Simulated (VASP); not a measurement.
# AlO2 (Cmcm) in VASP: reference runs

Aim: a first look at AlO2 with PBEsol, on the cell as given and on a disturbed one.

Everything below comes from runs of VASP 6.6.1. Logs are shortened: lines on timing, memory, paths and dates and some standing lists are left out, and cuts for length are marked.

**1. The structure**

The structure is orthorhombic, space group Cmcm (No. 63). The conventional cell has a = 2.976 Å, b = 10.806 Å, c = 3.647 Å, α = 90.00°, β = 90.00°, γ = 90.00°. Al (site symmetry m2m) is surrounded by 6 O at 1.87 to 2.02 Å. O (site symmetry m2m) has 2 Al at 1.88 Å as nearest neighbours. O (site symmetry m2m) is surrounded by 4 Al at 1.87 to 2.02 Å.

The cell comes from a database or a generator and needn't be the stable form of this composition.

**2. Single point, PBEsol**

File INCAR:

```
PREC = Accurate ; ENCUT = 520
EDIFF = 1E-7 ; ISMEAR = -1
SIGMA = 0.05 ; LREAL = F
LASPH = T ; NELM = 80
ALGO = Normal ; ISIF = 2
LWAVE = F ; LCHARG = T
GGA = PS ; LVHAR = T
NBANDS = 24 ; KPAR = 2
```

File KPOINTS:

```
regular mesh
0
Gamma
  9 9 7
```

File POSCAR:

```
AlO2
1.0
    1.4881620000     -5.4028330000      0.0000000000
    1.4881620000      5.4028330000      0.0000000000
    0.0000000000      0.0000000000      3.6466120000
Al O
2 4
Direct
    0.6681330000      0.3318670000      0.7500000000
    0.3318670000      0.6681330000      0.2500000000
    0.0610720000      0.9389280000      0.7500000000
    0.9389280000      0.0610720000      0.2500000000
    0.2941840000      0.7058160000      0.7500000000
    0.7058160000      0.2941840000      0.2500000000
```

Potentials or basis: VASP PAW PBE potentials, release 64 (Al, O).

The run is started by

```
cat potpaw_PBE.64/Al/POTCAR potpaw_PBE.64/O/POTCAR > POTCAR
mpirun -np 2 vasp_std > vasp.out
```

OUTCAR:

```text
PREC = Accurate
   ENCUT = 520
   EDIFF = 1E-7
   ISMEAR = -1
   LREAL = F
   LASPH = T
   NELM = 80
   ISIF = 2
   GGA = PS

 ion  position               nearest neighbor table
   1  0.668  0.332  0.750-   6 1.87   6 1.87   3 1.88   3 1.88   5 2.02   5 2.02   2 2.94   2 2.94
                             2 2.94   2 2.94
   2  0.332  0.668  0.250-   5 1.87   5 1.87   4 1.88   4 1.88   6 2.02   6 2.02   1 2.94   1 2.94
                             1 2.94   1 2.94
   3  0.061  0.939  0.750-   1 1.88   1 1.88
   4  0.939  0.061  0.250-   2 1.88   2 1.88
   5  0.294  0.706  0.750-   2 1.87   2 1.87   1 2.02   1 2.02
   6  0.706  0.294  0.250-   1 1.87   1 1.87   2 2.02   2 2.02

  LATTYP: Found a base centered orthorhombic cell.
 ALAT       =     2.9763240000
 B/A-ratio  =     3.6305408954
 C/A-ratio  =     1.2252066643

  Lattice vectors:

 A1 = (   1.4881620000,  -5.4028330000,   0.0000000000)
 A2 = (   1.4881620000,   5.4028330000,   0.0000000000)
 A3 = (   0.0000000000,   0.0000000000,   3.6466120000)

Analysis of symmetry for initial positions (statically):
=====================================================================
 Subroutine PRICEL returns:
 Original cell was already a primitive cell.

 Routine SETGRP: Setting up the symmetry group for a
 base centered orthorhombic supercell.

 Subroutine GETGRP returns: Found  8 space group operations
 (whereof  4 operations were pure point group operations)
 out of a pool of  8 trial point group operations.

The static configuration has the point symmetry C_2h.
 The point group associated with its full space group is D_2h.

Analysis of symmetry for dynamics (positions and initial velocities):
=====================================================================
 Subroutine PRICEL returns:
 Original cell was already a primitive cell.

 Routine SETGRP: Setting up the symmetry group for a
 base centered orthorhombic supercell.

 Subroutine GETGRP returns: Found  8 space group operations
 (whereof  4 operations were pure point group operations)
 out of a pool of  8 trial point group operations.

The dynamic configuration has the point symmetry C_2h.
 The point group associated with its full space group is D_2h.

 Subroutine INISYM returns: Found  8 space group operations
 (whereof  4 operations are pure point group operations),
 and found     1 'primitive' translations

[... 98 lines left out ...]
   LSORBIT =      F    spin-orbit coupling
   LASPH  =      T    aspherical Exc in radial PAW
   ENCUT  =  520.0 eV  38.22 Ry    6.18 a.u.  10.42 10.42  6.78*2*pi/ulx,y,z
   NELM   =     80;   NELMIN=  2; NELMDL= -5     # of ELM steps
   EDIFF  = 0.1E-06   stopping-criterion for ELM
   LREAL  =      F    real-space projection
   EDIFFG = 0.1E-05   stopping-criterion for IOM
   NSW    =      0    number of steps for IOM
   IBRION =     -1    ionic relax: 0-MD 1-quasi-New 2-CG
   NFREE  =      0    steps in history (QN), initial steepest desc. (CG)
   ISIF   =      2    stress and relaxation
   ISYM   =      2    0-nonsym 1-usesym 2-fastsym
   POTIM  = 0.5000    time-step for ionic-motion
   TEBEG  =    0.0;   TEEND  =   0.0 temperature during run
   PSTRESS=    0.0 pullay stress
   NELECT =      30.0000    total number of electrons
   NUPDOWN=      -1.0000    fix difference up-down
   EMIN   =  10.00;   EMAX   =-10.00  energy-range for DOS
   EFERMI =   0.00;   METHOD = LEGACY
   ISMEAR =    -1;   SIGMA  =   0.05  broadening in eV -4-tet -1-fermi 0-gaus
   EFERMI_NEDOS =   21; number of points for ismear=-14 and -15
   IALGO  =     38    algorithm
   IMIX   =      4    mixing-type and parameters
     AMIX     =   0.40;   BMIX     =  1.00
     AMIX_MAG =   1.60;   BMIX_MAG =  1.00
  volume/ion in A,a.u.               =       9.77        65.95
  Fermi-wavevector in a.u.,A,eV,Ry     =   1.309337  2.474288 23.325334  1.714364
  Thomas-Fermi vector in A             =   2.439943
   LORBIT       =      0    0 simple, 1 ext, 2 COOP (PROOUT), +10 PAW based schemes
   GGA     = PS    functional components
   LHFCALC =     F    Hartree Fock is set to
   AEXX    =    0.0000 exact exchange contribution
   IVDW    =     0    specifies the selected vdW correction
   LEPSILON=     F    determine dielectric tensor
   LRPA    =     F    only Hartree local field effects (RPA)
 non-spin polarized calculation
  energy-cutoff  :      520.00
  volume of cell :       58.64
 maximum number of plane-waves:      1600
 NGX is ok and might be reduce to    42
   NGX = 21   NGY = 21   NGZ = 13

 number of electron      30.0000002 magnetization

 Free energy of the ion-electron system (eV)
  ---------------------------------------------------
  ext. energy  EPLUGINS =         0.00000000
  ---------------------------------------------------
  free energy    TOTEN  =       -41.62880865 eV

  energy without entropy =      -41.58958587  energy(sigma->0) =      -41.60919726

 E-fermi :   3.9579     XC(G=0): -11.0569

 val. band max:        3.9567188364   @ k =   0.1111   0.1111   0.0000
 cond. band min:       3.9579675872   @ k =  -0.3333   0.2222   0.0000
 fundamental gap:      0.0012487508
 Fermi energy:         3.9579387083

 k-point     1 :       0.0000    0.0000    0.0000
  band No.  band energies     occupation
      1     -15.4645      2.00000
      2     -13.3289      2.00000
      3     -12.6760      2.00000
      4     -12.3837      2.00000
      5      -2.1690      2.00000
      6      -0.5560      2.00000
[... 637 lines left out ...]
     23      17.8202      0.00000
     24      19.2608      0.00000

 [... further k-points ...]
[... 5 lines left out ...]
  --------------------------------------------------------------------------------------
  -------------------------------------------------------------------------------------
  Total       -2.2655816     -2.4780682     -1.7840502      0.0000000     -0.0000000      0.0000000
  in kB      -61.9011886    -67.7068368    -48.7445820      0.0000000     -0.0000000      0.0000000
  external PRESSURE =     -59.4508691 kB  Pullay stress =       0.0000000 kB

 VOLUME and BASIS-vectors are now :
 -----------------------------------------------------------------------------
  energy-cutoff  :      520.00
  volume of cell :       58.64
      direct lattice vectors                 reciprocal lattice vectors
     1.488162000 -5.402833000  0.000000000     0.335984926 -0.092544041  0.000000000
     1.488162000  5.402833000  0.000000000     0.335984926  0.092544041  0.000000000
     0.000000000  0.000000000  3.646612000     0.000000000  0.000000000  0.274227146

 POSITION                                       TOTAL-FORCE (eV/Angst)
 -----------------------------------------------------------------------------------
      1.48816     -1.81679      2.73496         0.000000      0.187340      0.000000
      1.48816      1.81679      0.91165         0.000000     -0.187340      0.000000
      1.48816      4.74291      2.73496         0.000000      0.651153     -0.000000
      1.48816     -4.74291      0.91165         0.000000     -0.651153      0.000000
      1.48816      2.22398      2.73496         0.000000      0.021247     -0.000000
      1.48816     -2.22398      0.91165         0.000000     -0.021247     -0.000000
 -----------------------------------------------------------------------------------
    total drift:                               -0.000000     -0.000000     -0.000000

  FREE ENERGIE OF THE ION-ELECTRON SYSTEM (eV)
  ---------------------------------------------------
  free  energy   TOTEN  =       -41.6288086485 eV

  energy  without entropy=      -41.5895858719  energy(sigma->0) =      -41.60919726
```

OSZICAR:

```text
N       E                     dE             d eps       ncg     rms          rms(c)
DAV:   1     0.124035300815E+03    0.12404E+03   -0.15869E+04  4808   0.117E+03
DAV:   2    -0.372208867623E+02   -0.16126E+03   -0.15583E+03  6376   0.256E+02
DAV:   3    -0.446202025653E+02   -0.73993E+01   -0.73423E+01  6328   0.534E+01
DAV:   4    -0.446785286418E+02   -0.58326E-01   -0.58316E-01  5176   0.551E+00
DAV:   5    -0.446792672987E+02   -0.73866E-03   -0.73862E-03  6264   0.611E-01    0.114E+01
DAV:   6    -0.417339097695E+02    0.29454E+01   -0.94365E+00  5976   0.221E+01    0.467E+00
DAV:   7    -0.416640410948E+02    0.69869E-01   -0.11977E+00  5504   0.737E+00    0.266E+00
DAV:   8    -0.416280985208E+02    0.35943E-01   -0.15733E-01  6176   0.286E+00    0.133E+00
DAV:   9    -0.416280286388E+02    0.69882E-04   -0.31777E-02  5696   0.147E+00    0.436E-01
DAV:  10    -0.416288026969E+02   -0.77406E-03   -0.84264E-03  5992   0.678E-01    0.213E-01
DAV:  11    -0.416287718628E+02    0.30834E-04   -0.15514E-03  5888   0.304E-01    0.513E-02
DAV:  12    -0.416288115728E+02   -0.39710E-04   -0.22873E-04  5400   0.107E-01    0.181E-02
DAV:  13    -0.416288089006E+02    0.26723E-05   -0.16781E-05  6248   0.268E-02    0.734E-03
DAV:  14    -0.416288086531E+02    0.24743E-06   -0.51942E-06  5776   0.164E-02    0.395E-03
DAV:  15    -0.416288086485E+02    0.46543E-08   -0.74865E-07  5368   0.605E-03
   1 F= -.41628809E+02 E0= -.41609197E+02  d E =-.392228E-01
```

stdout:

```text
POSCAR found type information on POSCAR AlO
 POSCAR found :  2 types and       6 ions
 scaLAPACK will be used
 -----------------------------------------------------------------------------
|                                                                             |
|                                                                             |
|     You enforced a specific xc type in the INCAR file but a different       |
|     I HOPE YOU KNOW WHAT YOU ARE DOING!                                     |
|                                                                             |
 -----------------------------------------------------------------------------

 LDA part: xc-table for (Slater+PW92), standard interpolation
 POSCAR, INCAR and KPOINTS ok, starting setup
 FFT: planning ... GRIDC
 FFT: planning ... GRID_SOFT
 FFT: planning ... GRID
 WAVECAR not read
 entering main loop
```

It took 58 s on 2 MPI ranks of AMD EPYC 9R45 (Zen 5), shared host; peak memory 0.24 GiB.

Results:

```yaml
Free_energy: -41.6288 eV
Pressure: -5.9 GPa
Largest_force: 0.651 eV/Å
Band_gap_on_the_k_mesh: none (metal or under the smearing width)
```

Forces in eV/Å, atoms in the order of the input:
```
Al   0.000  0.187  0.000
Al   0.000 -0.187  0.000
O    0.000  0.651  0.000
O    0.000 -0.651  0.000
O    0.000  0.021  0.000
O    0.000 -0.021  0.000
```

Stress tensor (GPa, compression positive):
```
-6.19  0.00  0.00
 0.00 -6.77  0.00
 0.00  0.00 -4.87
```

Caveat: the PAW data sets were made with another functional, which shifts forces and pressure a little.

**3. Single point, PBEsol (atoms moved at random, drawn with an rms of 0.05 Å)**

INCAR is that of step 2.

KPOINTS is that of step 2.

File POSCAR:

```
AlO2
1.0
    1.4881620000     -5.4028330000      0.0000000000
    1.4881620000      5.4028330000      0.0000000000
    0.0000000000      0.0000000000      3.6466120000
Al O
2 4
Direct
    0.6509000000      0.3189700000      0.7669660000
    0.3378470000      0.6825270000      0.2514120000
    0.0771600000      0.9517560000      0.7294180000
    0.9591640000      0.0813070000      0.2431010000
    0.2982300000      0.7236910000      0.7490020000
    0.7094390000      0.2958690000      0.2516470000
```

Potentials or basis: VASP PAW PBE potentials, release 64 (Al, O).

The run is started by

```
cat potpaw_PBE.64/Al/POTCAR potpaw_PBE.64/O/POTCAR > POTCAR
mpirun -np 2 vasp_std > vasp.out
```

OUTCAR:

```text
PREC = Accurate
   ENCUT = 520
   EDIFF = 1E-7
   ISMEAR = -1
   LREAL = F
   LASPH = T
   NELM = 80
   ISIF = 2
   GGA = PS

 ion  position               nearest neighbor table
   1  0.651  0.319  0.767-   3 1.80   6 1.82   5 1.93   6 1.93   3 1.94   5 2.04   2 2.86   2 2.93
                             2 2.94   2 3.01
   2  0.338  0.683  0.251-   5 1.87   5 1.88   4 1.89   4 1.94   6 1.96   6 2.00   1 2.86   1 2.93
                             1 2.94   1 3.01
   3  0.077  0.952  0.729-   1 1.80   1 1.94
   4  0.959  0.081  0.243-   2 1.89   2 1.94
[... 859 lines left out ...]
  -------------------------------------------------------------------------------------
  Total       -1.4592147     -1.3511896     -0.9278390     -0.2701635     -0.0347968      0.1631665
  in kB      -39.8692881    -36.9177789    -25.3508131     -7.3815220     -0.9507335      4.4581042
  external PRESSURE =     -34.0459600 kB  Pullay stress =       0.0000000 kB

 VOLUME and BASIS-vectors are now :
 -----------------------------------------------------------------------------
  energy-cutoff  :      520.00
  volume of cell :       58.64
      direct lattice vectors                 reciprocal lattice vectors
     1.488162000 -5.402833000  0.000000000     0.335984926 -0.092544041  0.000000000
     1.488162000  5.402833000  0.000000000     0.335984926  0.092544041  0.000000000
     0.000000000  0.000000000  3.646612000     0.000000000  0.000000000  0.274227146

 POSITION                                       TOTAL-FORCE (eV/Angst)
 -----------------------------------------------------------------------------------
      1.44332     -1.79336      2.79683         1.349420      0.031102     -1.061765
      1.51848      1.86225      0.91680         0.103952     -0.510990      0.017889
      1.53119      4.72530      2.65990        -1.016598      1.218938      0.145068
      1.54839     -4.74291      0.88650        -0.251428     -0.264168      0.202324
      1.52078      2.29869      2.73132        -0.280263     -0.706005      0.321762
      1.49606     -2.23445      0.91766         0.094917      0.231122      0.374722
 -----------------------------------------------------------------------------------
    total drift:                                0.000145     -0.000255      0.000063

  FREE ENERGIE OF THE ION-ELECTRON SYSTEM (eV)
  ---------------------------------------------------
  free  energy   TOTEN  =       -41.4719490127 eV

  energy  without entropy=      -41.4315892074  energy(sigma->0) =      -41.45176911
```

OSZICAR:

```text
N       E                     dE             d eps       ncg     rms          rms(c)
DAV:   1     0.124097445996E+03    0.12410E+03   -0.15903E+04 13632   0.118E+03
DAV:   2    -0.373096783366E+02   -0.16141E+03   -0.15600E+03 18216   0.257E+02
DAV:   3    -0.445775238240E+02   -0.72678E+01   -0.72141E+01 18016   0.531E+01
DAV:   4    -0.446350033964E+02   -0.57480E-01   -0.57469E-01 14744   0.548E+00
DAV:   5    -0.446357393832E+02   -0.73599E-03   -0.73596E-03 17784   0.611E-01    0.117E+01
DAV:   6    -0.416827764889E+02    0.29530E+01   -0.11742E+01 17408   0.229E+01    0.550E+00
DAV:   7    -0.416583846755E+02    0.24392E-01   -0.39869E+00 16856   0.112E+01    0.444E+00
DAV:   8    -0.414859450486E+02    0.17244E+00   -0.17614E+00 17728   0.556E+00    0.203E+00
DAV:   9    -0.414708307595E+02    0.15114E-01   -0.16774E-01 17624   0.254E+00    0.916E-01
DAV:  10    -0.414708322019E+02   -0.14424E-05   -0.21708E-02 16688   0.119E+00    0.286E-01
DAV:  11    -0.414717706386E+02   -0.93844E-03   -0.28000E-03 17080   0.355E-01    0.167E-01
DAV:  12    -0.414719366972E+02   -0.16606E-03   -0.33600E-04 15784   0.145E-01    0.483E-02
DAV:  13    -0.414719472495E+02   -0.10552E-04   -0.66297E-05 17440   0.612E-02    0.181E-02
DAV:  14    -0.414719488285E+02   -0.15790E-05   -0.14166E-05 15616   0.227E-02    0.424E-03
DAV:  15    -0.414719489167E+02   -0.88200E-07   -0.10329E-06 17872   0.697E-03    0.188E-03
DAV:  16    -0.414719490127E+02   -0.95975E-07   -0.22310E-07 13104   0.312E-03
   1 F= -.41471949E+02 E0= -.41451769E+02  d E =-.403598E-01
```

stdout:

```text
POSCAR found type information on POSCAR AlO
 POSCAR found :  2 types and       6 ions
 scaLAPACK will be used
 -----------------------------------------------------------------------------
|                                                                             |
|                                                                             |
|     You enforced a specific xc type in the INCAR file but a different       |
|     I HOPE YOU KNOW WHAT YOU ARE DOING!                                     |
|                                                                             |
 -----------------------------------------------------------------------------

 LDA part: xc-table for (Slater+PW92), standard interpolation
 POSCAR, INCAR and KPOINTS ok, starting setup
 FFT: planning ... GRIDC
 FFT: planning ... GRID_SOFT
 FFT: planning ... GRID
 WAVECAR not read
 entering main loop
```

Wall time 3 min (2 MPI ranks of AMD EPYC 9R45 (Zen 5), shared host); peak memory 0.39 GiB.

What came out:

- Free energy: -41.4719 eV
- Pressure: -3.4 GPa
- Largest force: 1.717 eV/Å
- Band gap on the k mesh: none (metal or under the smearing width)

Forces in eV/Å, atoms in the order of the input:
```
Al   1.349  0.031 -1.062
Al   0.104 -0.511  0.018
O   -1.017  1.219  0.145
O   -0.251 -0.264  0.202
O   -0.280 -0.706  0.322
O    0.095  0.231  0.375
```

Caveat: the PAW data sets were made with another functional, which shifts forces and pressure a little.
